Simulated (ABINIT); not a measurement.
Crystal: TaN.

```xyz
2
Lattice="0.0000 2.2113 2.2113 2.2113 0.0000 2.2113 2.2113 2.2113 0.0000" Properties=species:S:1:pos:R:3 pbc="T T T"
Ta    2.2113    2.2113    2.2113
N     0.0000    0.0000    0.0000
```

The cell comes from a database or a generator and needn't be the stable form of this composition.

Base run:

```yaml
Program: ABINIT 10.8.3 (patched build)
Functional: PW91
Potentials_or_basis: JTH PAW PBE v2.0
Cutoff: 707 eV
k_mesh: 10 × 10 × 10
Occupations: fermi-dirac, width 0.05 eV
Spin: no spin polarisation
```

Its results: band gap on the k mesh none (metal or under the smearing width); pressure -1.5 GPa.

Problem. After a change of settings the same cell gave: band gap on the k mesh none (metal or under the smearing width); pressure -10.5 GPa. Which change was it?
A. functional from PW91 to PBE; potentials or basis from JTH PAW PBE v2.0 to SG15 NC PBE v1.2; cutoff from 707 eV to 1143 eV; valence electrons from 18 to 32
B. functional from PW91 to BLYP; spin from no spin polarisation to spin-orbit coupling, no magnetisation
C. functional from PW91 to PBEsol

Solution. C.

PBEsol binds more tightly than PW91, so the same cell stands under less pressure.

Caveats: the PAW data sets were made with another functional, which shifts forces and pressure a little; spin-orbit coupling is left out, which moves the levels of the heavy elements.

Wall-clock times with 2 atoms in the input: PBEsol band structure, 80 s; PW91 band structure, 81 s; PBE band structure, 2.5 min; BLYP band structure with spin-orbit coupling, 6.7 min. They ran on one thread of Arm Neoverse V1. Launch command: `abinit run.abi > log 2>&1`. This isn't a like-for-like benchmark. The hosts were shared with other jobs.
